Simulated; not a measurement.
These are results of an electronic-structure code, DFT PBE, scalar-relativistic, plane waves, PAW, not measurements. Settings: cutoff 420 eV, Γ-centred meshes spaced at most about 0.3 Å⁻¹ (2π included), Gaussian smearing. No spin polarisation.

These are static total energies at zero pressure.

Two forms of CdP₄ were relaxed alike.

A.

Space group F-43m (No. 216). a = 12.404 Å, b = 12.404 Å, c = 12.404 Å, α = 90.00°, β = 90.00°, γ = 90.00°
```json
{"atom": "Cd", "site": "4a", "symmetry": "-43m", "x": "0.0000", "y": "0.0000", "z": "0.0000"}
{"atom": "P", "site": "16e", "symmetry": ".3m", "x": "0.1870", "y": "0.3130", "z": "0.6870"}
```

B.

Space group P2_1/c (No. 14). a = 5.324 Å, b = 5.204 Å, c = 7.717 Å, α = 90.00°, β = 99.27°, γ = 90.00°
| atom | site | symmetry | x | y | z |
| --- | --- | --- | --- | --- | --- |
| Cd | 2a | -1 | 0.0000 | 0.5000 | 0.5000 |
| P | 4e | 1 | 0.6010 | 0.3987 | 0.8995 |
| P | 4e | 1 | 0.7380 | 0.7126 | 0.7482 |

Problem. Which would you expect to be lower, and how large is the difference?

Solution. B is lower, by 0.34 eV/atom. A has space group F-43m (No. 216), 95.4 Å³/atom and a gap of 3.27 eV on its mesh; B has space group P2_1/c (No. 14), 21.1 Å³/atom and a gap of 0.49 eV. Counting P atoms around Cd (those within 1.25 times the shortest such distance or 1.15 times the sum of covalent radii; the shortest distance is added where it is long for a bond), A has Cd 4 from 4.0 Å and B has Cd 6. A holds P–P units of three or more atoms (shortest 2.21 Å); B holds P–P nets (shortest 2.20 Å). Origin: A, invented; B, reached from a Materials Project cell.

No dispersion correction is applied, so the spacing and binding between layers, chains or molecules are poorly described (F-43m), and this can change margins and order among such cells. Kohn–Sham gaps at this level usually fall short of measured ones. Cells relaxed within their symmetry can be saddle points.
